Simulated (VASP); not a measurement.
# Cohesive energy: cutoff ENCUT (eV) in 8 materials

VASP 6.6.1, cohesive energy. Wanted: cohesive energy within 0.01 eV/atom.

How a row was found: one setting at a time is tightened, the rest of the input stays as it is, and the loosest value from which all tighter runs agree with the tightest within half of the tolerance is taken.

| Material | Functional | Cutoff ENCUT (eV) |
|---|---|---|
| Bi₂Te₃ (R-3m) | PBEsol | 240 |
| PbI₂ (P-3m1) | r2SCAN | 240 |
| SnTe (Fm-3m) | SCAN | 240 |
| BeSe (F-43m) | SCAN | 250 |
| AlN (F-43m) | SCAN | 460 |
| TiO₂ (P4_2/mnm) | PBEsol | 460 |
| MnO (Fm-3m) | PBEsol | 460 |
| C (Fd-3m) | PBE | 600 |

Time and hardware: 8 timed runs behind this (inputs of 2 to 6 atoms) needed 38 min to 2.1 h of wall time each (median 91 min), on 4 MPI ranks of various AMD EPYC and Intel Xeon processors. The hosts were shared with other jobs.
